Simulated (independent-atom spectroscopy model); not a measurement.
Simulated ion backscattering from a thin film (Rutherford cross sections with L'Ecuyer screening, mean atomic weights, no energy loss or resonances); ideal resolution, and atoms about as light as the ion give no peak. Conditions: 0.1 MeV ¹H ions, scattering angle 165°.

**Question.** Which composition gives this spectrum?

| energy (keV) | relative intensity |
| --- | --- |
| 94.7 | 39.8 |
| 95.8 | 61.0 |
| 96.9 | 100.0 |

In this model the signal per atom, relative to the largest, is 0.398 for the peak at 94.7, 0.610 for the peak at 95.8, 1.00 for the peak at 96.9.

A. ZrGeTe
B. ZrGeTe₄
C. Zr₂GeTe₂
D. Zr₂GeTe₃

**Answer.** A. Assignments: 94.7 Ge, 95.8 Zr, 96.9 Te. Intensity over signal per atom gives Ge 39.8/0.398 ≈ 100, Zr 61.0/0.610 ≈ 100, Te 100.0/1.00 ≈ 100, in the ratio 1 : 1 : 1.
